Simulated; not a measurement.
Computed with DFT PBE, scalar-relativistic, plane waves, PAW. Settings: cutoff 420 eV, Γ-centred meshes no coarser than 0.19 Å⁻¹ for metals and 0.3 Å⁻¹ for insulators (2π included), Gaussian smearing.

Temperature and zero-point effects are left out. Only the structures computed here compete, so a lower one can exist. For metals, differences of a few meV/atom aren't resolved. Spin–orbit coupling is left out. No run is spin-polarised.

3 distinct structures were compared, and only named types are asked about.

Q: Which is lower for YRe₂, the hexagonal Laves (C14) or the fluorite structure, and by how much?

A: The hexagonal Laves (C14) structure, by 2290 meV/atom. It takes 18.8 Å³/atom against 21.3.

Run times: 5 of the runs behind this (PBE cell relaxation) took 13 s to 7.9 min of wall time each (median 87 s), on one thread of various AMD EPYC, Arm Neoverse and Intel Xeon processors. Shared hosts; development build.
